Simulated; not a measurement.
## Understanding EuCd2P2 from first principles

**What was measured.** From “Manipulating magnetism and transport properties of EuCd2P2 with a low carrier concentration”, 2024, arxiv:2406.05823, for a bulk crystal of EuCd2P2 at 298 K: lattice constant a 4.3248 ± 0.0002 Å; lattice constant c 7.1771 ± 0.0007 Å.

Computed with an electronic-structure code (plane waves, PAW, 420 eV cutoff): PBE+U (U_eff = 6 eV on Eu 4f), scalar-relativistic, collinear spin, Γ-centred 6×6×4 mesh, 0.05 eV Gaussian smearing. The datasets are the program's generated set soft_2.

The chain of runs began from a structure of the Materials Project database, expanded in volume; all values here are this work's own. Such entries can be computed or ordered models and not known phases.

The relaxed structure (symmetry read at 0.01 Å). It takes space group P-3m1 (No. 164, trigonal). Conventional cell: a = 4.365 Å, b = 4.365 Å, c = 7.212 Å, α = 90.00°, β = 90.00°, γ = 120.00°. Cd (site symmetry 3m) has 4 P at 2.65 to 2.80 Å as nearest neighbours. Eu (site symmetry -3m) is surrounded by 6 P at 3.09 Å. Around P (site symmetry 3m) lie 4 Cd at 2.65 to 2.80 Å. (Shells end 15 % past the nearest neighbour.)

Results at this level of theory:

* Volume: 23.80 Å³/atom
* Band gap: 0.39 eV
* Smallest direct gap: 0.39 eV (over both spins)
* Magnetic state: ferromagnetic (the only order tried)
* Site spin moments: Eu 6.89 μB
* Spin moment of the cell: 7.00 μB
* Bader charges: Cd 0.49; Eu 1.32; P -1.15 e
* f electrons (orthogonalised atomic orbitals): Eu 6.99
* Bulk modulus (Birch–Murnaghan): 54 GPa
* Pressure derivative B0′: 4.3
* Shear modulus (Hill): 35 GPa
* Young's modulus: 87 GPa
* Poisson's ratio: 0.24
* Elastically stable: yes

Task: Should it be a metal or an insulator?

Result: Formal charges Cd²⁺, Eu²⁺, P³⁻ leave Eu²⁺ with an open 4f⁷ shell. A part-filled shell gives a gap only if something splits it: here on each such atom exchange fills one spin channel and leaves the other empty, so the half-filled shell acts almost as a closed one, and the gap is 0.39 eV.

Hund's first rule gives Eu²⁺ with 7 f electrons 7 unpaired spins, a spin moment of 7 μB; the run has 6.89 μB on Eu (atomic spheres) and 6.99 f electrons on orthogonalised orbitals. The moment is close to the ion's, so in this run the shell is localised and nearly fully polarised.

Bader charges against formal ones: Cd +0.49 (+2), Eu +1.32 (+2), P −1.15 (−3). The cations give up 38 % of the formal charge; Bader charges stay under formal ones because the anions' density reaches into the cations' basins, the more so the higher the formal charge and the softer the anion.

Task: How stiff is it, in energy terms?

Result: B0·V0 = 54.2 GPa × 23.80 Å³ = 8.06 eV/atom sets the scale: near the minimum ΔE ≈ ½ B0 V0 x², with x = V/V0 − 1, and a pressure of 0.5 GPa squeezes the volume by about 1 %. At the ends of the curve: x = −5.5 % predicts 12.2 meV/atom and the run gives 13.5; x = +10.0 % predicts 40.2 meV/atom and the run gives 33.9. The curve is steeper than the parabola on the compressed side and flatter on the expanded side: the bulk modulus rises with pressure.

Task: Which Debye temperature follows from the elastic moduli?

Result: K = 55 GPa and G = 35 GPa (Hill). With a density of 6.121 g/cm³ (mean mass 87.7 u, 23.80 Å³/atom), K = 54.8 and G = 35.2 GPa from the unrounded constants, v_l = √((K + 4G/3)/ρ) = 4080 m/s and v_t = √(G/ρ) = 2400 m/s. The mean [(1/v_l³ + 2/v_t³)/3]^(−1/3) is 2660 m/s, and θ_D = (ħ/k_B)(6π²/V)^(1/3) v_m ≈ 280 K, with V the volume an atom.

**Against experiment.** Measured lattice constant a of EuCd2P2: 4.3248 Å (298 K; quoted in “Manipulating magnetism and transport properties of EuCd2P2 with a low carrier concentration”, 2024, arxiv:2406.05823). This calculation gives 4.365 Å (+0.9 %). Measured lattice constant c of EuCd2P2: 7.1771 Å (298 K; quoted in “Manipulating magnetism and transport properties of EuCd2P2 with a low carrier concentration”, 2024, arxiv:2406.05823). This calculation gives 7.212 Å (+0.5 %). The calculation is for a static lattice, without zero-point motion or thermal expansion.

These numbers lack spin–orbit coupling. The run wasn't fully tested for a lower electronic state. Site moments are of spin, integrated over atomic spheres. No antiparallel order was tried.

Timing: 9 of the runs behind this (inputs of 5 atoms) took 22 s to 3 min of wall time each (median 25 s), on 4 threads of Arm Neoverse V2. Of these: PBE+U fixed-volume relaxation (7 runs), 22 to 27 s each; PBE+U elastic-constant run, 3 min. Launch command: `dft run input.yaml --threads 4 --pin off --max-ram 7168MiB --backend cpu --events-out ev --progress --plain --runs-dir out`. Each time covers all that its run computed. The hosts were shared, and the program was a development build.
